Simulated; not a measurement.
Geometry optimisation: input, command and trajectory.

```yaml
crystal:
  lattice:
    - [3.9567867501, 0.0, 0.0]
    - [0.0, 3.9567867501, 0.0]
    - [0.0, 0.0, 3.9567867501]
  atoms:
    - { symbol: Mo, position: [0.0, 0.0, 0.0], spin: 0.65 }
    - { symbol: F, position: [0.5, 0.0, 0.0] }
    - { symbol: F, position: [0.0, 0.5, 0.0] }
    - { symbol: F, position: [0.0, 0.0, 0.5] }
basis:
  ecutwfc: 420
kpoints:
  mp_grid: { grid: [10, 10, 10] }
hamiltonian:
  xc: pbesol
scf:
  occupations: { method: gaussian, width: 0.1 }
output:
  forces: true
  stress: true
  eigenvalues: true
  populations: true
magnetization:
  spin_polarized: true
relax:
  adjacent_minimum: "off"
  f_tol: 0.01
  max_steps: 60
  cell: { stress_tol: 0.1 }
```

```bash
dft run input.yaml --threads 1 --pin off --max-ram 2560MiB --backend cpu --events-out ev --progress --plain --runs-dir out
```

Computed with an electronic-structure code, DFT PBEsol, scalar-relativistic, plane waves, PAW.

Of 8 frames 8 are shown, positions in Å and forces in eV/Å; the SCF threshold varies from step to step. Steps run on the plane waves of an earlier cell, with a Pulay correction in the pressure. The basis is chosen afresh for the last frame, the zero of the energies, and at times for earlier ones too; energy and pressure can step there, also at an unchanged geometry. Here that happened at step 5 (-9 meV/atom, 0.9 GPa); frames between the last choice of the basis and such a step carry an error that grows, as the cell changes, to that size.

```xyz
4
Lattice="3.9568 0.0000 0.0000 0.0000 3.9568 0.0000 0.0000 0.0000 3.9568" Properties=species:S:1:pos:R:3:forces:R:3 pbc="T T T" step=1 free_energy_over_end_meV_per_atom=47.58 pressure_GPa=9.79
Mo    0.0000    0.0000    0.0000    0.0000    0.0000    0.0000
F     1.9784    0.0000    0.0000    0.0000    0.0000    0.0000
F     0.0000    1.9784    0.0000    0.0000    0.0000    0.0000
F     0.0000    0.0000    1.9784    0.0000    0.0000    0.0000
4
Lattice="4.0337 0.0000 0.0000 0.0000 4.0337 0.0000 0.0000 0.0000 4.0337" Properties=species:S:1:pos:R:3:forces:R:3 pbc="T T T" step=2 free_energy_over_end_meV_per_atom=12.02 pressure_GPa=3.38
Mo    0.0000    0.0000    0.0000    0.0000    0.0000    0.0000
F     2.0169    0.0000    0.0000    0.0000    0.0000    0.0000
F     0.0000    2.0169    0.0000    0.0000    0.0000    0.0000
F     0.0000    0.0000    2.0169    0.0000    0.0000    0.0000
4
Lattice="4.0766 0.0000 0.0000 0.0000 4.0766 0.0000 0.0000 0.0000 4.0766" Properties=species:S:1:pos:R:3:forces:R:3 pbc="T T T" step=3 free_energy_over_end_meV_per_atom=9.54 pressure_GPa=-0.68
Mo    0.0000    0.0000    0.0000    0.0000    0.0000    0.0000
F     2.0383    0.0000    0.0000    0.0000    0.0000    0.0000
F     0.0000    2.0383    0.0000    0.0000    0.0000    0.0000
F     0.0000    0.0000    2.0383    0.0000    0.0000    0.0000
4
Lattice="4.0693 0.0000 0.0000 0.0000 4.0693 0.0000 0.0000 0.0000 4.0693" Properties=species:S:1:pos:R:3:forces:R:3 pbc="T T T" step=4 free_energy_over_end_meV_per_atom=9.02 pressure_GPa=-0.01
Mo    0.0000    0.0000    0.0000    0.0000    0.0000    0.0000
F     2.0346    0.0000    0.0000    0.0000    0.0000    0.0000
F     0.0000    2.0346    0.0000    0.0000    0.0000    0.0000
F     0.0000    0.0000    2.0346    0.0000    0.0000    0.0000
4
Lattice="4.0693 0.0000 0.0000 0.0000 4.0693 0.0000 0.0000 0.0000 4.0693" Properties=species:S:1:pos:R:3:forces:R:3 pbc="T T T" step=5 free_energy_over_end_meV_per_atom=0.46 pressure_GPa=0.93
Mo    0.0000    0.0000    0.0000    0.0000    0.0000    0.0000
F     2.0346    0.0000    0.0000    0.0000    0.0000    0.0000
F     0.0000    2.0346    0.0000    0.0000    0.0000    0.0000
F     0.0000    0.0000    2.0346    0.0000    0.0000    0.0000
4
Lattice="4.0795 0.0000 0.0000 0.0000 4.0795 0.0000 0.0000 0.0000 4.0795" Properties=species:S:1:pos:R:3:forces:R:3 pbc="T T T" step=6 free_energy_over_end_meV_per_atom=0.51 pressure_GPa=0.10
Mo    0.0000    0.0000    0.0000    0.0000    0.0000    0.0000
F     2.0397    0.0000    0.0000    0.0000    0.0000    0.0000
F     0.0000    2.0397    0.0000    0.0000    0.0000    0.0000
F     0.0000    0.0000    2.0397    0.0000    0.0000    0.0000
4
Lattice="4.0807 0.0000 0.0000 0.0000 4.0807 0.0000 0.0000 0.0000 4.0807" Properties=species:S:1:pos:R:3:forces:R:3 pbc="T T T" step=7 free_energy_over_end_meV_per_atom=0.57 pressure_GPa=0.00
Mo    0.0000    0.0000    0.0000    0.0000    0.0000    0.0000
F     2.0404    0.0000    0.0000    0.0000    0.0000    0.0000
F     0.0000    2.0404    0.0000    0.0000    0.0000    0.0000
F     0.0000    0.0000    2.0404    0.0000    0.0000    0.0000
4
Lattice="4.0807 0.0000 0.0000 0.0000 4.0807 0.0000 0.0000 0.0000 4.0807" Properties=species:S:1:pos:R:3:forces:R:3 pbc="T T T" step=8 free_energy_over_end_meV_per_atom=0.00 pressure_GPa=0.02
Mo    0.0000    0.0000    0.0000    0.0000    0.0000    0.0000
F     2.0404    0.0000    0.0000    0.0000    0.0000    0.0000
F     0.0000    2.0404    0.0000    0.0000    0.0000    0.0000
F     0.0000    0.0000    2.0404    0.0000    0.0000    0.0000
```

Time: 38 s on 1 thread of Intel(R) Xeon(R) 6975P-C (Granite Rapids) (shared host), peak memory 0.49 GiB.